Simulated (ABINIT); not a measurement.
Here is an ABINIT 10.8.3 (patched build) calculation.

File run.abi:

```
# Datasets
ndtset 2

# Pseudopotentials
pp_dirpath "./"
pseudos "Pd.hgh, Ti.hgh"

# Structure
acell 2.81470904 2.81470904 3.86576424 Angstrom
rprim
     1.0000000000     0.0000000000     0.0000000000
     0.0000000000     1.0000000000     0.0000000000
     0.0000000000     0.0000000000     1.0000000000
ntypat 2
znucl 46 22
natom 2
typat 1 2
xred
            1/2            1/2            1/2
            0.0            0.0            0.0

# Plane-wave basis
ecut 32.0

# k points
ngkpt 12 12 8
nshiftk 1
shiftk 0.0 0.0 0.0

# Exchange and correlation
ixc 7

# Bands and occupations
nband 15
occopt 3
tsmear 0.00734986

# SCF cycle
nstep 80

# Output
prteig 0
prtebands 0
prtwf 0
prtden 0
prtpot 0

# Dataset 1: ground state
kptopt1 1
tolvrs1 1.0e-15
prtwf1 1
tolwfr1 1.0e-14
nbdbuf1 4
nline1 6

# Dataset 2: response at q = 0 to atomic displacements
rfphon2 1
rfatpol2 1 2
rfdir2 1 1 1
getwfk2 1
kptopt2 2
nqpt2 1
qpt2 0.0 0.0 0.0
tolvrs2 1.0e-10
```

The input mrgddb.in:

```
merged_DDB
TiPd
2
runo_DS1_DDB
runo_DS2_DDB
```

File anaddb.abi:

```
ddb_filepath "merged_DDB"
output_file "anaddb.abo"
outdata_prefix "ana"
asr 1
chneut 0
dipdip 0
dieflag 0
enunit 0
eivec 1
nph1l 1
qph1l 0.0 0.0 0.0 1.0
```

Potentials or basis: HGH LDA.

Run with:

```console
$ abinit run.abi > log 2>&1
$ mrgddb < mrgddb.in > mrgddb.log 2>&1
$ anaddb anaddb.abi > anaddb.log 2>&1
```

Estimate the highest phonon frequency at Γ.

207 cm⁻¹.

Predict the band gap on the k mesh.

none (metal or under the smearing width).

Phonon frequencies in cm⁻¹ (negative: imaginary):
```
              q point        frequencies
(0.000, 0.000, 0.000)  0 0 0 151 151 207
```

Caveat: HGH potentials are hard and often keep d shells in the core, so these values are rough.

The LDA phonon run behind this took 33 min on one thread of Intel Xeon at 2.5 GHz (Skylake/Cascade Lake). The host was shared with other jobs.
